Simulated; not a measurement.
ZnIn2O4 (Fd-3m) from a database of computed structures, relaxed with r2SCAN in a PAW code: space group Fd-3m (No. 227), cubic; a = 8.925 Å in the conventional setting, 12.70 Å³ an atom. Zn has 4 O at 2.02 Å; In has 6 O at 2.18 Å; O has 1 Zn at 2.02 Å and 3 In at 2.18 Å. The primitive cell holds 14 atoms in 177.74 Å³. (Simulation; spin polarisation is off.)

Computed values: HSE06 (4×4×4) gives a least gap of 2.95 eV, with the direct gap within 0.05 eV of it. In PBE's bands the lowest conduction level rises by 0.097 eV from Γ to the point 0.0704 1/Å along Γ–X; the direct gap at Γ is 1.39 eV. r2SCAN's ε∞ is 4.22.

Q: What is the density?

A: The cell holds 2 Zn, 4 In, 8 O: M = 2×65.380 + 4×114.818 + 8×15.999 = 718.02 u in V = 177.74 Å³. ρ = 1.66054 × M/V = 1.66054 × 718.02/177.74 = 6.708 g/cm³, for the static r2SCAN lattice.

Q: At what wavelength does absorption set in by HSE06, excitons left aside?

A: λ = 1239.84 eV nm/E: 420 nm for the least gap.

Q: Estimate the electron mass at Γ from the rise of PBE's conduction level.

A: A parabola gives m*/mₑ = (ħ²/2mₑ) k²/ΔE = 3.810 × 0.0704²/0.097 = 0.195. The band flattens away from Γ; with E(1 + E/E_g) = ħ²k²/2m* the mass at the edge is 0.195/(1 + 0.097/1.39) = 0.182 (1/E_g is only a rough value for the bending). It is PBE's mass, and a gap that is too small makes it too light.

Q: What refractive index and reflectivity at normal incidence follow, below the gap and above the phonons?

A: n = √4.22 = 2.054; R = ((n − 1)/(n + 1))² = (1.054/3.054)² = 11.9 % a face.

The runs are scalar-relativistic, without spin-orbit coupling.

The meshes of the hybrids are coarse, so their gaps aren't converged to the digits shown.

For a response run the program warns that the ground state's bands aren't all converged, so ε∞ carries an extra error.

The HSE06 single point behind this (14 atoms in its input) took 1.8 min of wall time on one NVIDIA H100 GPU, with 2 threads of AMD EPYC 7R13 (Zen 3). The host was shared, so the time is rough. The program was a development build.
